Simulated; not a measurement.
Geometry optimisation: input, command and trajectory.

```yaml
crystal:
  lattice:
    - [-4.9814417626, 4.7933945709, -7.4957540085]
    - [6.6419223501, 1.9173578284, -7.4957540085]
    - [-1.6604805875, -6.7107523993, -7.4957540085]
  atoms:
    - { symbol: Mo, position: [0.8721674725, 0.9504254057, 0.1771561414] }
    - { symbol: Mo, position: [0.4119638673, 0.561771526, 0.0260136263] }
    - { symbol: Mo, position: [0.1774967012, 0.875301087, 0.9468064408] }
    - { symbol: Mo, position: [0.7173925923, 0.4870786303, 0.7952865369] }
    - { symbol: Mo, position: [0.0233099875, 0.4106290109, 0.5658100211] }
    - { symbol: Mo, position: [0.641440383, 0.2558541308, 0.1024632457] }
    - { symbol: Mo, position: [0.9486170918, 0.1799019215, 0.8712387462] }
    - { symbol: Mo, position: [0.4845985216, 0.7951207788, 0.7198416902] }
    - { symbol: Mo, position: [0.2566592404, 0.1044570748, 0.6384446755] }
    - { symbol: Mo, position: [0.792960287, 0.7159582396, 0.4906857024] }
    - { symbol: Mo, position: [0.3368395485, 0.3314218255, 0.331342855] }
    - { symbol: Mo, position: [0.5659955363, 0.0230600601, 0.4105053942] }
    - { symbol: Se, position: [0.361498084, 0.8999596224, 0.5153442378] }
    - { symbol: Se, position: [0.1304360964, 0.2105717628, 0.4360797797] }
    - { symbol: Se, position: [0.6721102243, 0.8206951643, 0.2842822502] }
    - { symbol: Se, position: [0.4407864539, 0.127889611, 0.2075455214] }
    - { symbol: Se, position: [0.9786400327, 0.7491149831, 0.0542227009], spin: 0.167 }
    - { symbol: Se, position: [0.2822336258, 0.6688976348, 0.8259563782] }
    - { symbol: Se, position: [0.9003765471, 0.5171015711, 0.3644995985], spin: 0.167 }
    - { symbol: Se, position: [0.2106534447, 0.4388380855, 0.1324861865], spin: 0.167 }
    - { symbol: Se, position: [0.746289246, 0.0545780295, 0.9753011329] }
    - { symbol: Se, position: [0.516116491, 0.3599165176, 0.9001353998] }
    - { symbol: Se, position: [0.0536993676, 0.9792479924, 0.7432742264] }
    - { symbol: Se, position: [0.5894280725, 0.592160906, 0.5946326078] }
    - { symbol: Se, position: [0.8214549791, 0.2847507844, 0.6699626448] }
    - { symbol: Se, position: [0.5099716805, 0.0484332189, 0.6638178343] }
    - { symbol: Se, position: [0.2787971414, 0.3588902006, 0.584454054] }
    - { symbol: Se, position: [0.8204286621, 0.9690694386, 0.4326432953] }
    - { symbol: Se, position: [0.5897637703, 0.2768240843, 0.3565032946] }
    - { symbol: Se, position: [0.1238233934, 0.8941552599, 0.1993505366], spin: 0.167 }
    - { symbol: Se, position: [0.4306079001, 0.8172586799, 0.974274816] }
    - { symbol: Se, position: [0.0455043828, 0.6622849318, 0.5095398753], spin: 0.167 }
    - { symbol: Se, position: [0.3556937214, 0.5839659212, 0.2776695472], spin: 0.167 }
    - { symbol: Se, position: [0.8953768051, 0.2036830707, 0.1243511331] }
    - { symbol: Se, position: [0.6652215323, 0.5089665177, 0.0492229589] }
    - { symbol: Se, position: [0.2026571408, 0.1282253088, 0.8922086997] }
    - { symbol: Se, position: [0.7383625458, 0.7411186793, 0.7436099242] }
    - { symbol: Se, position: [0.9705049792, 0.4338383435, 0.8190676861] }
  host:
    lattice:
      - [1.6604805875, 0.9586789142, 7.4957540085]
      - [-1.6604805875, 0.9586789142, 7.4957540085]
      - [0.0, -1.9173578284, 7.4957540085]
    atoms:
      - { symbol: Mo, position: [0.6667793177, 0.6667793177, 0.6667793177] }
      - { symbol: Se, position: [0.4076473822, 0.4076473822, 0.4076473822] }
      - { symbol: Se, position: [0.2592403, 0.2592403, 0.2592403] }
total_charge: 1
basis:
  ecutwfc: 420
  xc_grid: 2
kpoints:
  mp_grid: { grid: [2, 2, 2], shift: [0.5, 0.5, 0.5] }
hamiltonian:
  xc: pbe
scf:
  occupations: { method: gaussian, width: 0.01 }
output:
  forces: true
  stress: false
  eigenvalues: true
  populations: true
  charged_corrections:
    defect_position: [0.10245145, 0.64091299, 0.25629761]
    epsilon: [[15.0096, 0.0, 0.0], [0.0, 15.0096, 0.0], [0.0, 0.0, 4.1627]]
  write_density: true
  write_potential: true
  elf: true
  volumetric_format: npy
magnetization:
  spin_polarized: true
relax:
  adjacent_minimum: "off"
  f_tol: 0.025
  max_steps: 45
```

```bash
dft run input.yaml --threads 4 --pin off --max-ram 10240MiB --backend cpu --events-out ev --progress --plain --runs-dir out
```

These are results of an electronic-structure code, DFT PBE, scalar-relativistic, plane waves, PAW, not measurements.

The cell holds a point defect: Mo vacancy (site a), charge +1.

Of 4 frames 4 are shown, positions in Å and forces in eV/Å; the SCF threshold varies from step to step. The mark taken_back stands on steps that the optimiser undid.

```xyz
38
Lattice="-4.9814 4.7934 -7.4958 6.6419 1.9174 -7.4958 -1.6605 -6.7108 -7.4958" Properties=species:S:1:pos:R:3:forces:R:3 pbc="T T T" step=1 free_energy_over_end_meV_per_atom=0.31
Mo    1.6738    4.8141  -14.9896   -0.1452   -0.0472    0.0052
Mo    1.6359    2.8773   -7.4939    0.1134   -0.1021    0.0052
Mo    3.3573   -3.8247  -14.9885   -0.1102   -0.0898   -0.0059
Mo   -1.6591   -0.9643  -14.9897    0.0316    0.0433    0.0005
Mo    1.6717   -2.8980   -7.4939    0.0317    0.1493    0.0052
Mo   -1.6661    2.8776   -7.4939    0.0217   -0.0490    0.0005
Mo   -4.9773   -0.9546  -14.9897   -0.0533    0.0057    0.0005
Mo    1.6718   -0.9833  -14.9882    0.0104    0.0128   -0.0003
Mo   -1.6449   -2.8539   -7.4925   -0.0163    0.0026   -0.0003
Mo   -0.0095    1.8808  -14.9885   -0.0227    0.1403   -0.0059
Mo   -0.0269    0.0265   -7.4928    0.1328   -0.0505   -0.0059
Mo   -3.3479    0.0025   -7.4925    0.0059   -0.0154   -0.0003
Se    3.3210    0.0000  -13.3185    0.0000    0.0000    0.0367
Se    0.0247   -1.8975   -5.8249   -0.0339   -0.0187    0.0419
Se    1.6309    2.8875  -13.3206    0.0331   -0.0200    0.0419
Se   -1.6909    0.9653   -5.8184   -0.0162    0.0066    0.0236
Se    0.0105    5.7635  -13.3573    0.0030   -0.0011    0.0539
Se    1.6654   -2.9074  -13.3206    0.0007    0.0387    0.0419
Se   -1.6559    2.8613  -13.3573   -0.0025   -0.0020    0.0539
Se    1.6454    0.9621   -5.8615   -0.0005    0.0031    0.0539
Se   -4.9746   -2.8631  -13.3137    0.0287    0.0094    0.0249
Se   -1.6751   -2.8765  -13.3137   -0.0225    0.0202    0.0249
Se    5.0024   -2.8530  -13.3141    0.0138    0.0107    0.0236
Se    0.0095   -0.0297  -13.3141    0.0024   -0.0173    0.0236
Se   -3.3132   -0.0124  -13.3137   -0.0062   -0.0295    0.0249
Se   -3.3210   -1.9174   -9.1615    0.0000    0.0000   -0.0364
Se    0.0244   -1.8976   -9.1609   -0.0341   -0.0186   -0.0416
Se    1.6312    2.8873  -16.6566    0.0332   -0.0203   -0.0416
Se   -1.6912    0.9653   -9.1680   -0.0152    0.0070   -0.0225
Se    4.9911    0.9702   -9.1248    0.0009    0.0046   -0.0536
Se    1.6654   -2.9071  -16.6566    0.0009    0.0389   -0.0416
Se    3.3261   -1.9314   -9.1248    0.0036   -0.0031   -0.0536
Se    1.6457    0.9613   -9.1248   -0.0045   -0.0016   -0.0536
Se   -3.3139    3.8479   -9.1704    0.0279    0.0090   -0.0262
Se   -0.0150    3.8342   -9.1704   -0.0217    0.0197   -0.0262
Se   -1.6394   -4.7701   -9.1680    0.0137    0.0097   -0.0225
Se    0.0096   -0.0299  -16.6637    0.0015   -0.0167   -0.0225
Se   -3.3130   -0.0127  -16.6661   -0.0062   -0.0286   -0.0262
38
Lattice="-4.9814 4.7934 -7.4958 6.6419 1.9174 -7.4958 -1.6605 -6.7108 -7.4958" Properties=species:S:1:pos:R:3:forces:R:3 pbc="T T T" step=2 free_energy_over_end_meV_per_atom=0.66 taken_back
Mo    1.6335    4.7984  -14.9891    0.0917    0.0071   -0.0033
Mo    1.6697    2.8501   -7.4933   -0.0520    0.0759   -0.0033
Mo    3.3182   -3.8528  -14.9890    0.0285    0.0556   -0.0007
Mo   -1.6483   -0.9429  -14.9896   -0.0547   -0.0855    0.0005
Mo    1.6783   -2.8551   -7.4933   -0.0397   -0.0830   -0.0033
Mo   -1.6529    2.8577   -7.4939   -0.0467    0.0901    0.0005
Mo   -5.0012   -0.9561  -14.9896    0.1014   -0.0046    0.0005
Mo    1.6764   -0.9690  -14.9883   -0.0034   -0.0873   -0.0002
Mo   -1.6595   -2.8570   -7.4926    0.0773    0.0407   -0.0002
Mo   -0.0142    1.9288  -14.9890    0.0339   -0.0525   -0.0007
Mo    0.0170    0.0066   -7.4932   -0.0624   -0.0031   -0.0007
Mo   -3.3379   -0.0086   -7.4926   -0.0739    0.0466   -0.0002
Se    3.3210    0.0000  -13.3033    0.0000    0.0000   -0.0886
Se    0.0085   -1.9086   -5.8116    0.0416    0.0005   -0.0891
Se    1.6487    2.8790  -13.3073   -0.0212    0.0357   -0.0891
Se   -1.6669    0.9420   -5.8227    0.0019    0.0706   -0.0134
Se   -0.0113    5.7504  -13.3338    0.0361    0.0038   -0.0343
Se    1.6638   -2.8877  -13.3073   -0.0203   -0.0363   -0.0891
Se   -1.6563    2.8867  -13.3338   -0.0148   -0.0332   -0.0343
Se    1.6676    0.9497   -5.8380   -0.0213    0.0294   -0.0343
Se   -4.9822   -2.8802  -13.3288    0.0319    0.0183    0.0324
Se   -1.6565   -2.8746  -13.3288   -0.0318    0.0185    0.0324
Se    4.9702   -2.8622  -13.3184    0.0601   -0.0369   -0.0134
Se    0.0176    0.0028  -13.3184   -0.0621   -0.0336   -0.0134
Se   -3.3242    0.0027  -13.3288   -0.0001   -0.0368    0.0324
Se   -3.3210   -1.9174   -9.1768    0.0000    0.0000    0.0862
Se    0.0086   -1.9093   -9.1741    0.0395    0.0025    0.0891
Se    1.6492    2.8794  -16.6698   -0.0220    0.0330    0.0891
Se   -1.6672    0.9425   -9.1638    0.0000    0.0701    0.0098
Se    4.9696    0.9577   -9.1485    0.0359    0.0043    0.0408
Se    1.6632   -2.8875  -16.6698   -0.0176   -0.0355    0.0891
Se    3.3260   -1.9066   -9.1485   -0.0143   -0.0332    0.0408
Se    1.6672    0.9489   -9.1485   -0.0216    0.0290    0.0408
Se   -3.3220    3.8306   -9.1550    0.0335    0.0188   -0.0308
Se    0.0041    3.8359   -9.1550   -0.0330    0.0196   -0.0308
Se   -1.6712   -4.7794   -9.1638    0.0607   -0.0351    0.0098
Se    0.0174    0.0023  -16.6596   -0.0607   -0.0350    0.0098
Se   -3.3240    0.0030  -16.6508   -0.0004   -0.0384   -0.0308
38
Lattice="-4.9814 4.7934 -7.4958 6.6419 1.9174 -7.4958 -1.6605 -6.7108 -7.4958" Properties=species:S:1:pos:R:3:forces:R:3 pbc="T T T" step=3 free_energy_over_end_meV_per_atom=0.02
Mo    1.6569    4.8088  -14.9893    0.0074   -0.0101    0.0039
Mo    1.6490    2.8652   -7.4935    0.0050    0.0115    0.0039
Mo    3.3392   -3.8396  -14.9888   -0.0129    0.0139   -0.0015
Mo   -1.6579   -0.9573  -14.9896    0.0018   -0.0047   -0.0003
Mo    1.6756   -2.8806   -7.4935   -0.0125   -0.0014    0.0039
Mo   -1.6605    2.8731   -7.4939   -0.0050    0.0008   -0.0003
Mo   -4.9840   -0.9571  -14.9896    0.0032    0.0039   -0.0003
Mo    1.6715   -0.9789  -14.9883    0.0051   -0.0070    0.0002
Mo   -1.6485   -2.8563   -7.4926    0.0035    0.0079    0.0002
Mo   -0.0133    1.9040  -14.9888    0.0185    0.0042   -0.0015
Mo   -0.0049    0.0182   -7.4931   -0.0056   -0.0181   -0.0015
Mo   -3.3440    0.0006   -7.4926   -0.0086   -0.0009    0.0002
Se    3.3210    0.0000  -13.3150    0.0000    0.0000   -0.0062
Se    0.0190   -1.9035   -5.8197   -0.0039   -0.0004   -0.0145
Se    1.6390    2.8856  -13.3154    0.0023   -0.0032   -0.0145
Se   -1.6802    0.9606   -5.8209    0.0006   -0.0016   -0.0022
Se    0.0054    5.7584  -13.3426   -0.0075   -0.0049   -0.0288
Se    1.6630   -2.8994  -13.3154    0.0016    0.0036   -0.0145
Se   -1.6577    2.8682  -13.3426   -0.0005    0.0089   -0.0288
Se    1.6523    0.9602   -5.8468    0.0080   -0.0040   -0.0288
Se   -4.9746   -2.8687  -13.3168   -0.0034    0.0029   -0.0024
Se   -1.6702   -2.8738  -13.3168   -0.0008   -0.0044   -0.0024
Se    4.9929   -2.8600  -13.3166   -0.0017    0.0003   -0.0022
Se    0.0082   -0.0180  -13.3166    0.0011    0.0013   -0.0022
Se   -3.3181   -0.0096  -13.3168    0.0042    0.0015   -0.0024
Se   -3.3210   -1.9174   -9.1652    0.0000    0.0000    0.0052
Se    0.0188   -1.9039   -9.1661   -0.0042    0.0001    0.0139
Se    1.6394    2.8856  -16.6618    0.0020   -0.0037    0.0139
Se   -1.6805    0.9609   -9.1657    0.0006   -0.0024    0.0031
Se    4.9860    0.9656   -9.1393   -0.0092   -0.0031    0.0268
Se    1.6627   -2.8991  -16.6618    0.0022    0.0036    0.0139
Se    3.3247   -1.9247   -9.1393    0.0019    0.0095    0.0268
Se    1.6523    0.9591   -9.1393    0.0072   -0.0064    0.0268
Se   -3.3142    3.8422   -9.1671   -0.0037    0.0034    0.0021
Se   -0.0098    3.8369   -9.1671   -0.0011   -0.0049    0.0021
Se   -1.6486   -4.7772   -9.1657   -0.0024    0.0007    0.0031
Se    0.0081   -0.0184  -16.6615    0.0018    0.0017    0.0031
Se   -3.3179   -0.0096  -16.6628    0.0048    0.0015    0.0021
38
Lattice="-4.9814 4.7934 -7.4958 6.6419 1.9174 -7.4958 -1.6605 -6.7108 -7.4958" Properties=species:S:1:pos:R:3:forces:R:3 pbc="T T T" step=4 free_energy_over_end_meV_per_atom=0.00
Mo    1.6570    4.8073  -14.9892    0.0079    0.0001    0.0027
Mo    1.6502    2.8661   -7.4934   -0.0041    0.0068    0.0027
Mo    3.3371   -3.8377  -14.9889    0.0035    0.0041   -0.0021
Mo   -1.6570   -0.9576  -14.9896   -0.0037    0.0040   -0.0002
Mo    1.6743   -2.8800   -7.4934   -0.0039   -0.0069    0.0027
Mo   -1.6613    2.8725   -7.4939    0.0054    0.0012   -0.0002
Mo   -4.9841   -0.9562  -14.9896   -0.0017   -0.0052   -0.0002
Mo    1.6722   -0.9783  -14.9883    0.0007   -0.0066    0.0000
Mo   -1.6493   -2.8561   -7.4926    0.0053    0.0039    0.0000
Mo   -0.0107    1.9049  -14.9889    0.0018   -0.0051   -0.0021
Mo   -0.0055    0.0155   -7.4932   -0.0053    0.0009   -0.0021
Mo   -3.3438   -0.0003   -7.4926   -0.0060    0.0027    0.0000
Se    3.3210    0.0000  -13.3148    0.0000    0.0000    0.0006
Se    0.0176   -1.9046   -5.8198    0.0027    0.0006    0.0036
Se    1.6406    2.8849  -13.3156   -0.0019    0.0020    0.0036
Se   -1.6801    0.9594   -5.8211    0.0048    0.0029    0.0017
Se    0.0013    5.7567  -13.3479    0.0012   -0.0020    0.0071
Se    1.6627   -2.8977  -13.3156   -0.0008   -0.0026    0.0036
Se   -1.6571    2.8726  -13.3479   -0.0023    0.0000    0.0071
Se    1.6558    0.9575   -5.8522    0.0011    0.0020    0.0071
Se   -4.9753   -2.8683  -13.3172   -0.0032    0.0018    0.0004
Se   -1.6703   -2.8746  -13.3172    0.0001   -0.0037    0.0004
Se    4.9919   -2.8594  -13.3169    0.0001   -0.0056    0.0017
Se    0.0091   -0.0174  -13.3169   -0.0049    0.0027    0.0017
Se   -3.3173   -0.0092  -13.3172    0.0031    0.0019    0.0004
Se   -3.3210   -1.9174   -9.1655    0.0000    0.0000   -0.0004
Se    0.0175   -1.9050   -9.1659    0.0026    0.0008   -0.0034
Se    1.6410    2.8850  -16.6617   -0.0020    0.0019   -0.0034
Se   -1.6805    0.9597   -9.1655    0.0046    0.0029   -0.0012
Se    4.9818    0.9640   -9.1341   -0.0004    0.0005   -0.0077
Se    1.6624   -2.8974  -16.6617   -0.0006   -0.0027   -0.0034
Se    3.3254   -1.9203   -9.1341    0.0006    0.0001   -0.0077
Se    1.6557    0.9563   -9.1341   -0.0002   -0.0006   -0.0077
Se   -3.3149    3.8426   -9.1667   -0.0034    0.0019   -0.0008
Se   -0.0099    3.8360   -9.1667    0.0000   -0.0039   -0.0008
Se   -1.6496   -4.7766   -9.1655    0.0002   -0.0054   -0.0012
Se    0.0091   -0.0178  -16.6612   -0.0048    0.0025   -0.0012
Se   -3.3171   -0.0092  -16.6625    0.0034    0.0019   -0.0008
```

Time: 4.1 min on 4 threads of Intel(R) Xeon(R) 6975P-C (Granite Rapids) (shared host), peak memory 5.7 GiB.

The relaxation kept the symmetry at the defect while a level is partly filled, so a distortion that splits the level (Jahn–Teller) was held off and may lie lower. The cell is also small for a charged defect.